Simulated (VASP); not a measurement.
The system is GaAs.

```
Ga As
1.0
     3.99359    0.00000    0.00000
    -1.99680    3.45855    0.00000
     0.00000    0.00000    6.58611
Ga As
2 2
Direct
  0.33333 0.66667 0.99998
  0.66667 0.33333 0.49998
  0.33333 0.66667 0.37402
  0.66667 0.33333 0.87402
```

Measurements of this composition are mostly on another form, of space group No. 216.

* Program: VASP 6.6.1
* Task: relaxation of cell and atoms
* Functional: RPBE
* Potentials or basis: VASP PAW PBE potentials, release 64 (Ga_d, As)
* Cutoff: 600 eV
* k mesh: 12 × 12 × 6
* Occupations: gaussian, width 0.1 eV
* Spin: no spin polarisation

At the start: pressure 4.9 GPa; volume 22.74 Å³/atom.

Task: Where does the relaxation end?

Result: Over 9 steps the energy falls by 24.7 meV/atom and the volume is 24.49 Å³/atom (+7.7 %); space group P6_3mc (No. 186, to 0.05 Å).

The path:
```tsv
step	energy change (eV)	largest force (eV/Å)	pressure (GPa)	volume (Å³)
1	0.0000	0.0153	4.85	90.97
2	-0.0895	0.0269	-1.21	100.34
3	-0.0987	0.0191	0.01	97.96
4	-0.0986	0.0198	-0.08	98.10
5	-0.0987	0.0043	0.02	97.93
6	-0.0987	0.0066	0.01	97.95
7	-0.0987	0.0048	0.04	97.94
8	-0.0987	0.0060	0.03	97.94
9	-0.0987	0.0006	0.00	97.97
```

Final structure:
```xyz
4
Lattice="4.0944 0.0000 0.0000 -2.0472 3.5459 0.0000 0.0000 0.0000 6.7478" Properties=species:S:1:pos:R:3 pbc="T T T"
Ga    0.0000    2.3639    6.7470
Ga    2.0472    1.1820    3.3731
As    0.0000    2.3639    2.5245
As    2.0472    1.1820    5.8984
```

Caveat: the PAW data sets were made with another functional, which shifts forces and pressure a little.

Timing: the RPBE cell relaxation behind this (4 atoms in its input) took 5.5 min of wall time on one MPI rank of Intel Xeon 6975P-C (Granite Rapids). Launch command: `mpirun -np 1 vasp_std > vasp.out`. The host was shared with other jobs.
